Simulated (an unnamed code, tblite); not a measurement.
ZnCdS₂: GFN2-xTB, run from Python

These are simulated results from tblite 0.8.0, not measurements. The cell began as a database structure and was relaxed with r2SCAN in plane waves (unnamed code). It may be hypothetical. All runs are without spin polarisation.

Space group P-4m2 (No. 115), tetragonal; a = 3.957 Å, c = 5.701 Å in the conventional setting, 22.32 Å³ an atom. Zn is surrounded by 4 S at 2.35 Å; Cd is surrounded by 4 S at 2.53 Å; S is surrounded by 2 Zn at 2.35 Å and 2 Cd at 2.53 Å.

tblite solves periodic systems at the zone centre alone, so the script builds a cluster of 3×3×2 conventional cells (72 atoms), which folds in a coarse mesh of k points.

run.py reads:

```python
import json
from ase import Atoms
from ase.build import make_supercell
from ase.units import Bohr, GPa, Hartree
from tblite.interface import Calculator

atoms = Atoms(['Zn', 'Cd', 'S', 'S'],
              cell=[[3.957088, 0.0, 0.0], [0.0, 3.957088, 0.0], [0.0, 0.0, 5.700886]],
              scaled_positions=[[0.0, 0.0, 0.5], [0.5, 0.5, 0.0], [0.5, 0.0, 0.275963], [-0.0, 0.5, 0.724037]],
              pbc=True)
cluster = make_supercell(atoms, [[3, 0, 0], [0, 3, 0], [0, 0, 2]])
calc = Calculator('GFN2-xTB', cluster.numbers, cluster.positions / Bohr, lattice=cluster.cell[:] / Bohr, periodic=cluster.pbc)
calc.set('temperature', 0.02 / Hartree)
calc.set('max-iter', 150)
res = calc.singlepoint()
levels = res.get('orbital-energies') * Hartree
nv = round(res.get('orbital-occupations').sum() / 2)
cells = len(cluster) // len(atoms)
out = {'energy_per_cell': res.get('energy') * Hartree / cells, 'homo': levels[nv - 1], 'lumo': levels[nv],
       'stress': (-res.get('virial') * Hartree / cluster.get_volume() / GPa).tolist(), 'charges': res.get('charges')[:len(atoms)].tolist(), 'electrons': 2 * nv / cells}
json.dump(out, open('results.json', 'w'))
for key, value in out.items():
    print(key, value)
```

Command: `python run.py`.

The log:

```
------------------------------------------------------------
  cycle        total energy    energy error   density error
------------------------------------------------------------
      1     -123.5637767698  -1.2387346E+02   4.8901916E-01
      2     -134.4700283988  -1.0906252E+01   4.5538693E-01
      3     -140.7412045082  -6.2711761E+00   1.1712309E-01
      4     -141.1934470397  -4.5224253E-01   6.9015433E-02
      5     -141.3593120295  -1.6586499E-01   3.5398002E-02
      6     -141.3960396201  -3.6727591E-02   1.6278679E-02
      7     -141.4027517166  -6.7120965E-03   2.5941438E-03
      8     -141.4023030867   4.4862995E-04   2.3148446E-03
      9     -141.4028074166  -5.0432988E-04   4.0930903E-04
     10     -141.4028158405  -8.4239941E-06   2.7336438E-04
     11     -141.4028219925  -6.1519941E-06   1.3166532E-04
     12     -141.4028238429  -1.8503451E-06   1.4876547E-05
     13     -141.4028238578  -1.4896074E-08   6.4059623E-06
------------------------------------------------------------

energy_per_cell -213.76482360720755
homo -10.056114265272209
lumo -9.428828821873394
stress [[2.5701502946741575, -1.00636232989124e-06, 7.56255709396082e-07], [-1.0063623299119797e-06, 2.5701342946015195, 2.2626589818866255e-06], [7.562557093935772e-07, 2.2626589818312524e-06, 2.3944871965455476]]
charges [0.3148026137332084, 0.3248593438938281, -0.319836020218787, -0.3198310605377823]
electrons 16.0
```

The cycle table is in hartree for the whole cluster, and the lines after it are in eV (the energy for one cell). The printed stress is in GPa and positive in compression, and the pressure is its mean diagonal.

GFN2-xTB gives a gap of 0.63 eV. On the same cell, plane-wave PBE (unnamed code, 6×6×4 k points and the special points) gives a gap of 1.44 eV and r2SCAN a gap of 1.93 eV; on shared hosts these took about 9 and 22 core-seconds on the 4-atom cell. Semilocal gaps usually lie below measured ones. xTB was fitted to molecules, so gaps, charges and pressures of solids can be far off, and the gap also depends on the size of the cluster.

The same script was run on cells scaled at fixed shape and fractional coordinates:

| volume (Å³/atom) | energy (meV/atom) | pressure (GPa, positive in compression) | gap (eV) |
| --- | --- | --- | --- |
| 19.64 | 105.9 | 11.01 | 1.87 |
| 20.98 | 35.5 | 6.08 | 1.16 |
| 22.32 | 0.0 | 2.51 | 0.63 |
| 23.66 | -9.3 | -0.12 | 0.23 |
| 24.99 | -1.0 | -1.74 | 0.03 |

A Birch-Murnaghan fit puts the minimum at 23.63 Å³/atom, 5.9 % above the given cell, with a bulk modulus of 38.5 GPa at fixed shape.

xTB was fitted mostly to molecules, and a small cluster samples few k points, so gaps, pressures and kinks along a curve can be far from a solid's.

Spin-orbit coupling is left out.
